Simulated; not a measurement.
# TaSe2 (R3m): phonons with PBE

Aim: the phonons of TaSe2 with PBE.

Everything below comes from runs of the program. Logs are shortened: lines on timing, memory, paths and dates and some standing lists are left out, and cuts for length are marked.

### Step 1. The crystal as given

It takes space group R3m (No. 160, trigonal). Conventional cell: a = 3.472 Å, b = 3.472 Å, c = 20.218 Å, α = 90.00°, β = 90.00°, γ = 120.00°. Around Ta (site symmetry 3m) lie 6 Se at 2.60 to 2.61 Å. Se (site symmetry 3m) has 3 Ta at 2.61 Å as nearest neighbours. Around Se (site symmetry 3m) lie 3 Ta at 2.60 Å.

Measurements of this composition are mostly on another form, of space group No. 194.

### Step 2. Phonons, PBE

The input, input.yaml:

```yaml
crystal:
  lattice:
    - [1.7359040624, 1.0022246777, 6.73926787]
    - [-1.7359040624, 1.0022246777, 6.73926787]
    - [0.0, -2.0044493554, 6.73926787]
  atoms:
    - { symbol: Ta, position: [0.99993793, 0.99993793, 0.99993793] }
    - { symbol: Se, position: [0.58417106, 0.58417106, 0.58417106] }
    - { symbol: Se, position: [0.74889101, 0.74889101, 0.74889101] }
hamiltonian:
  xc: pbe
  pseudopotentials: { kind: paw }
kpoints:
  mp_grid: { grid: [8, 8, 8] }
scf:
  occupations: { method: fermi_dirac, width: 0.05 }
phonons:
  method: dfpt
```

Potentials or basis: built-in PAW.

Started as:

```bash
$ dft run input.yaml --threads 2 --pin off --max-ram 5632MiB --backend cpu --events-out ev --progress --plain --runs-dir out
```

What it wrote:

```text
Warning: RAYON_NUM_THREADS=2 ignored (pool sized by the plan → 2); use --threads N
Engine: dft, aarch64-unknown-linux-gnu
Pseudopotentials: kind: paw
Pseudopotential: Ta, paw, valence charge 13, recommended cutoff 420 eV (normal), Ta.paw
Pseudopotential: Se, paw, valence charge 16, recommended cutoff 420 eV (normal), Se.paw
Functional definition: PBE
  parameter kappa = 0.804
  parameter beta = 0.06672455060314922
  exchange = pbe_x(kappa = kappa, mu = beta*pi^2/3)
  correlation = pbe_c(beta = beta)
Crystal: 3 atoms, lattice volume = 70.348 Å³
Basis set: ecut = 420 eV, 1373 PW (Γ), exchange–correlation on 96×96×96 points (8 copies of the dense FFT grid, shifted against one another)
Bands: 27, of which v1, the nominal top of the filled ones, is band 23 counted from 1 (22 counted from 0)
Symmetry: 6 space group operations
k-points: 150 of 512 (irreducible under 2 space group operations, time reversal used)
Non-local potential: Ta, projectors of the file, l = 0: 3, l = 1: 2, l = 2: 2, l = 3: 1
Non-local potential: Se, projectors of the file, l = 0: 2, l = 1: 2, l = 2: 3, l = 3: 1
PAW form: soft (Blöchl's): semilocal exchange-correlation on the pseudo side does not see the compensation charge
PAW one-centre angular grid: Ta, 590 points (default); XC on 64 Gauss nodes
PAW one-centre angular grid: Se, 590 points (default); XC on 64 Gauss nodes
Initial density: superposition of atomic densities (neutral atoms: chi_scale 0, normalization atom), corrected by the library's trained network
Initial wavefunctions: pseudopotential atomic-orbital guess
Functional: x = pbe(κ = 0.804, μ = 0.2195149727645171), c = pbe(β = 0.06672455060314922)
SCF iter   1: F=—  HF=-20872.865049 eV  |F-HF|=—  |Δ(HF+E_count)|=         —  Δρ=3.76e-3  dr2=1.40e-2  ethr=1.77e-3  ⟨swp⟩=6.0  Hψ=16825  notcnv=0
preconditioner: auto → LDOS  [metal: Δε(μ)=0.021 eV  Ē_g=8.269 eV  σ=0.050 eV  W_gap=0.10  n_scr=22 (ndim 8)  ℏωp=18.3 eV  f_vac=0.103  D(μ)=3.09/eV (n_scr^D=30)  β→1.0]
SCF iter   2: F=—  HF=-20872.869989 eV  |F-HF|=—  |Δ(HF+E_count)|=   4.94e-3  Δρ=1.14e-3  dr2=6.38e-4  ethr=3.11e-5  ⟨swp⟩=2.0  Hψ=6884  notcnv=0
SCF iter   3: F=—  HF=-20872.870152 eV  |F-HF|=—  |Δ(HF+E_count)|=   1.63e-4  Δρ=5.28e-4  dr2=6.72e-4  ethr=1.42e-6  ⟨swp⟩=2.0  Hψ=7291  notcnv=0
SCF iter   4: F=—  HF=-20872.870057 eV  |F-HF|=—  |Δ(HF+E_count)|=   9.50e-5  Δρ=1.36e-4  dr2=1.86e-5  ethr=1.42e-6  ⟨swp⟩=2.2  Hψ=5545  notcnv=0
SCF iter   5: F=—  HF=-20872.870052 eV  |F-HF|=—  |Δ(HF+E_count)|=   4.89e-6  Δρ=3.84e-5  dr2=1.82e-6  ethr=4.13e-8  ⟨swp⟩=2.0  Hψ=7290  notcnv=0
SCF iter   6: F=—  HF=-20872.870041 eV  |F-HF|=—  |Δ(HF+E_count)|=   1.13e-5  Δρ=9.22e-6  dr2=6.98e-8  ethr=4.04e-9  ⟨swp⟩=2.0  Hψ=7290  notcnv=0
SCF iter   7: F=—  HF=-20872.870041 eV  |F-HF|=—  |Δ(HF+E_count)|=   4.73e-9  Δρ=3.29e-6  dr2=7.21e-9  ethr=1.55e-10  ⟨swp⟩=2.0  Hψ=7290  notcnv=0
SCF iter   8: F=—  HF=-20872.870041 eV  |F-HF|=—  |Δ(HF+E_count)|=   1.26e-9  Δρ=9.71e-7  dr2=8.08e-10  ethr=1.60e-11  ⟨swp⟩=2.0  Hψ=7290  notcnv=0
SCF iter   9: F=—  HF=-20872.870041 eV  |F-HF|=—  |Δ(HF+E_count)|=  9.46e-11  Δρ=2.32e-7  dr2=3.71e-11  ethr=1.80e-12  ⟨swp⟩=2.0  Hψ=5042  notcnv=0
SCF iter  10: F=-20872.870041 eV  HF=-20872.870041 eV  |F-HF|=3.64e-12  |Δ(HF+E_count)|=  1.82e-11  Δρ=6.04e-8  dr2=2.73e-12  ethr=1.00e-12  ⟨swp⟩=6.0  Hψ=17368  notcnv=0
SCF 1 converged in 10 iterations: F = -20872.870041 eV  dr2 = 2.73e-12
DFPT response loops at Γ: preconditioner auto → Kerker (q_TF=auto, 2.533 Å⁻¹) (partly filled bands, converged f_vac=0.103); β = 1.00, the filter's whole step (`scf.mixing.beta` (0.50) is not read by the response loops under this deck's `scf.mixing.preconditioner`; to damp them name `kerker` or `kerker_dos`, under which they read `scf.mixing.beta`, and type it under 1.00, their step now; both keys bind the ground state too); Broyden in place of MSR1
SCF converged after 10 iterations
Free energy (F): -20872.870041 eV
Harris-Foulkes:  -20872.870041 eV  (|F-HF|=3.64e-12)
Internal energy: -20872.845457 eV  (E = F + TS)
E sigma→0 (E₀):  -20872.857749 eV
Entropy (-TS):   -0.024583 eV (-8.194 meV/atom)
Fermi energy:    10.107124 eV
--- Per-component energies (eV) ---
  E_band       = -918.158394
  E_kinetic    = 603.115592
  E_local      = -6044.492998  (includes V_loc(G=0)·N_el)
  E_nonlocal   = -1177.424081
  E_hartree    = 2888.249263
  E_xc         = -427.336593
  E_vxc        = -401.008158  (∫ρ·V_xc dr)
  E_paw        = -12218.991342  (= ΣΔE_a)
  E_vpaw       = 325.153720  (= ΣTr[D̂ρ^β])
  E_aug_tail   = -0.001000  (compensation charges beyond the density's cutoff)
  E_ewald      = -4495.964298
  E_smearing   = -0.024583  (= −TS)
  E_closure    = 0.000000  (closes the sum)
  Σ components = -20872.870041   (vs F -20872.870041, Δ=0.00e0)
--- Band table (eV; the first three rows and the last of 150) ---
  k-point 0: bands = ["-58.0004", "-37.0613", "-37.0613", "-37.0584", "-37.0584", "-37.0388", "-37.0388", "-37.0364", "-37.0364", "-37.0289", "-37.0258", "-24.4856", "-24.4314", "-24.4314", "-3.9956", "-2.6027", "4.2850", "8.1218", "8.1218", "9.1569", "9.1569", "9.6068", "10.5251", "13.2273", "13.2273", "13.4462", "13.4462"]
  k-point 1: bands = ["-57.9994", "-37.0612", "-37.0609", "-37.0584", "-37.0581", "-37.0388", "-37.0388", "-37.0365", "-37.0364", "-37.0287", "-37.0257", "-24.4797", "-24.4601", "-24.4380", "-3.8052", "-2.5328", "4.5492", "7.4555", "8.2919", "8.4240", "8.8221", "9.6715", "10.4854", "12.7882", "13.1873", "13.2682", "13.6142"]
  k-point 2: bands = ["-57.9968", "-37.0612", "-37.0602", "-37.0584", "-37.0573", "-37.0391", "-37.0389", "-37.0368", "-37.0365", "-37.0283", "-37.0253", "-24.5286", "-24.4653", "-24.4539", "-3.3023", "-2.3502", "5.1873", "6.2308", "7.2742", "8.1959", "8.6980", "9.2670", "10.0107", "12.5491", "13.0314", "13.6923", "14.2694"]
  k-point 149: bands = ["-58.0004", "-37.0613", "-37.0613", "-37.0584", "-37.0584", "-37.0388", "-37.0388", "-37.0364", "-37.0364", "-37.0288", "-37.0259", "-24.4857", "-24.4314", "-24.4314", "-3.8539", "-2.8405", "5.0603", "7.7407", "8.1034", "8.1034", "9.1909", "9.1909", "11.2766", "13.2939", "13.2939", "13.3455", "13.3455"]
--- Phonons (Γ-DFPT): 6 representative perturbations + reference, on 150 of 512 k-points (Σ response iterations 19) ---
  k mesh reduced under 2 symmetry operations, with k and −k counted as one. Each operation leaves every solved perturbation unchanged. A smaller set is not used because it would not reduce the number of displacements times k-points to solve
  ASR residual: 1.768e-4 → 0.000e0 eV/Å²; symmetrization residual: 6.429e-5 eV/Å²
  ASR residual per site (eV/Å²): 1.77e-4 4.49e-5 5.62e-5
  Γ frequencies (cm⁻¹): 0.00 0.00 0.00 132.01 132.01 198.79 198.79 231.86 246.50
  non-analytic LO–TO correction: not included (Born effective charges unavailable; polar crystals: no LO–TO splitting at Γ)
```

Run time: 5.5 min. Hardware: 2 threads of Arm Neoverse N1, shared host; peak memory 1.2 GiB.

Results:

```yaml
Free_energy: -20872.8700 eV
Band_gap_on_the_k_mesh: none (metal or under the smearing width)
Highest_phonon_frequency_at_Γ: 246 cm⁻¹
```

Phonon frequencies in cm⁻¹ (negative: imaginary):
```tsv
q point	frequencies
(0.000, 0.000, 0.000)	0 0 0 132 132 199 199 232 246
```

The run has no spin-orbit coupling, so splittings on Ta are missing.
